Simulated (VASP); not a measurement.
Results of a calculation; reference values are marked as such.
# Does it matter? Precision mode in DFT+U run

In 10 series on 7 materials only this choice changed; each option is compared with the first row's run of the same material. Wanted: pressure within 0.5 GPa; gap within 0.02 eV; site moments within 0.02 μB; forces within 0.01 eV/Å.

| Precision mode | Runs | Within half of the tolerance | Further off | No result | Median time against the first row |
|---|---|---|---|---|---|
| Accurate | 10 | 10 | 0 | 0 | 1 |
| Normal | 10 | 10 | 0 | 0 | 0.63 |

Times are compared on one kind of processor with the same number of cores, for runs of at least five seconds.

«Normal» saves the most among those that agree in at least nine runs of ten: its median run takes 0.63 of the first row's time. All of them give the same answer within the tolerance, so only the time decides.

Materials: CoO, CrO₂, MnF₂, MnO, MnSe, NiI₂, SrVO₃.

Timing: 10 timed runs behind this (inputs of 4 to 10 atoms) took 4.1 to 78 min of wall time each (median 20 min), on 4 MPI ranks of various AMD EPYC and Intel Xeon processors. Launch command: `mpirun -np 4 vasp_std > vasp.out`. The hosts were shared with other jobs, which can slow a run.
